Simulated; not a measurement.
The calculation used DFT PBE, scalar-relativistic, plane waves, PAW. All cells share a 420 eV cutoff and Γ-centred k meshes spaced at most about 0.3 Å⁻¹ (about 0.25 or finer for metals, 2π included). No spin polarisation.

Temperature and zero-point effects are left out.

Two relaxed structures of BiSb:

A.

```
CELL_PARAMETERS angstrom
2.24229 1.29459 3.95606
-2.24229 1.29459 3.95606
0.00000 -2.58918 3.95606
ATOMIC_POSITIONS crystal
Sb 0.23306 0.23306 0.23306
Bi 0.76694 0.76694 0.76694
```

B.

```
CELL_PARAMETERS angstrom
7.30280 0.00000 0.00000
-3.65140 6.32441 0.00000
0.00000 0.00000 4.67711
ATOMIC_POSITIONS crystal
Sb 0.00000 0.00000 0.00000
Sb 0.33333 0.66667 0.50000
Sb 0.66667 0.33333 0.50000
Bi 0.50000 0.00000 0.00000
Bi 0.50000 0.50000 0.00000
Bi 0.00000 0.50000 0.00000
```

Question: Which would you expect to be lower, and how large is the difference?

Answer: A is lower, by 0.38 eV/atom. A has space group R3m (No. 160), 34.5 Å³/atom and a gap of 0.12 eV on its mesh; B has the CoSn type, space group P6/mmm (No. 191), 36.0 Å³/atom and no gap. Counting Sb atoms around Bi (those within 1.25 times the shortest such distance or 1.15 times the sum of covalent radii; a plus sign parts nearer from farther groups), A has Bi 3+3 and B has Bi 4+2. The denser one is the lower, and pressure would at first widen the difference. In A, Sb has 3 Bi at 3.03 Å and 3 Bi at 3.52 Å; Bi has 3 Sb at 3.03 Å and 3 Sb at 3.52 Å. In B, Sb on a site of symmetry 6/mmm has 6 Bi at 3.65 Å; Sb on a site of symmetry -6m2 is surrounded by 6 Bi at 3.15 Å; Bi has 4 Sb at 3.15 Å, 4 Bi at 3.65 Å and 2 Sb at 3.65 Å. Origin: A, reached from a Materials Project cell; B, invented.

Spin–orbit coupling, which can matter for Bi and Sb, is left out. Kohn–Sham gaps at this level usually fall short of measured ones. The missing spin–orbit coupling can work the other way here. The zero gap of P6/mmm may come from the functional, which often closes small gaps. Cells relaxed within their symmetry can be saddle points.
